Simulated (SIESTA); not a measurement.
**KMgF3 in SIESTA: the effect of target pressure**

The system is KMgF3.

```xyz
5
Lattice="3.9859 0.0000 0.0000 0.0000 3.9859 0.0000 0.0000 0.0000 3.9859" Properties=species:S:1:pos:R:3 pbc="T T T"
K     1.9929    1.9929    1.9929
Mg    0.0000    0.0000    0.0000
F     0.0000    0.0000    1.9929
F     0.0000    1.9929    0.0000
F     1.9929    0.0000    0.0000
```

Alike in all runs:

* Program: SIESTA 5.4.2
* Task: relaxation of cell and atoms
* Functional: PBEsol
* Potentials or basis: PseudoDojo 0.4 standard (PBEsol files)
* Basis: DZP (energy shift 0.003 Ry; two zetas on semicore shells; d shell added on K)
* Grid cutoff: 800 Ry
* Energy shift: 0.003 Ry
* k mesh: 5 × 5 × 5
* Occupations: fermi-dirac, width 0.05 eV
* Spin: no spin polarisation

Each run relaxes the cell or the atoms first.

| target pressure | target pressure | relaxed volume (Å³/atom) | gap on the mesh (eV) |
| --- | --- | --- | --- |
| 0 GPa | - | 12.81 | 7.04 |
| 5 GPa | 5 GPa | ? | ? |
| 10 GPa | 10 GPa | 11.53 | 7.88 |
| 20 GPa | 20 GPa | 10.72 | 8.53 |

Q: What does the run with target pressure 5 GPa give?

A: Relaxed volume 12.10 Å³/atom; gap on the mesh 7.48 eV.

Worked out: A straight line through the other rows of the relaxed volume, of slope -0.104 Å³/atom per GPa, gives 12.21 Å³/atom, against the run's 12.10. A straight line through the other rows of the gap on the mesh, of slope 0.0745 eV per GPa, gives 7.44 eV, against the run's 7.48.

Caveats: an odd mesh through Γ misses points on the zone boundary, where band edges often lie; the basis of atomic orbitals isn't converged, which shifts pressures, moduli and gaps; the volume moved by over 15 % (some runs).

Cost: 4 timed runs behind this (PBEsol cell relaxation; inputs of 5 atoms) took 2.8 to 8.6 min of wall time each, on one thread of Intel Xeon Platinum 8488C (Sapphire Rapids). Launch command of the longest: `siesta < KMgF3.fdf > KMgF3.out 2>&1`. The hosts were shared with other jobs, which can slow a run.
